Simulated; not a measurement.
What DFT gives for SiF₄

```yaml
crystal:
  lattice:
    - [-2.68163, 2.68163, 2.68163]
    - [2.68163, -2.68163, 2.68163]
    - [2.68163, 2.68163, -2.68163]
  atoms:
    - { symbol: Si, position: [0.00000, 0.00000, 0.00000] }
    - { symbol: F, position: [0.34400, 0.34400, 0.34400] }
    - { symbol: F, position: [0.65600, 0.00000, 0.00000] }
    - { symbol: F, position: [0.00000, 0.00000, 0.65600] }
    - { symbol: F, position: [0.00000, 0.65600, 0.00000] }
```

The numbers come from plane-wave PAW DFT: PBE, no spin polarisation, 420 eV, 7×7×7 Γ-centred k points, fermi-dirac occupations (width 0.1 eV). Nothing was relaxed.

- Electronic structure: The gap is 7.52 eV, indirect (the least direct gap found is 8.23 eV).
- Charges: Bader charges in e: Si +3.32, F -0.83. In the mean Si gives up most and F takes most.
- Forces: The largest is on F2 (and as large on other atoms): 0.84 eV/Å, components (-0.49, -0.49, -0.49). It makes 0° with the line to a nearest neighbour, Si1 at 1.60 Å, pointing towards it.
- Band edges: Within 0.7 eV of the edges, the states project mainly on F p (100 %) below the gap and on Si s (55 %) and F p (14 %) above it.

Origin: a database entry at a rescaled volume.

The run behind this (5 atoms in its input) needed 38 s of wall time on one thread (processor not recorded). The program was a development build.
